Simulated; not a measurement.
Theory: DFT PBE, scalar-relativistic, plane waves, PAW.

Plane waves to 420 eV, a k mesh through Γ of 15×15×8 on the computed 3-atom cell and Gaussian smearing (0.10 eV); no spin polarisation.

Structure with the computed forces (eV/Å) in the last three columns:

```xyz
3
Lattice="3.1484 0.0000 0.0000 -1.5742 2.7266 0.0000 0.0000 0.0000 4.9956" Properties=species:S:1:pos:R:3:forces:R:3 pbc="T T T" pressure_GPa=-2.58
Nb    1.5742    0.9089    3.7400    0.0000    0.0000    0.3020
Nb    0.0000    1.8177    1.2557    0.0000    0.0000   -0.3020
C     0.0000    0.0000    0.0000    0.0000    0.0000    0.0000
```

Stress tensor (GPa, compression positive):

```
-2.68  0.00  0.00
 0.00 -2.68  0.00
 0.00  0.00 -2.38
```

Timing: the PBE single point behind this (3 atoms in its input) took 4.4 s of wall time on one thread (processor not recorded). The program was a development build.
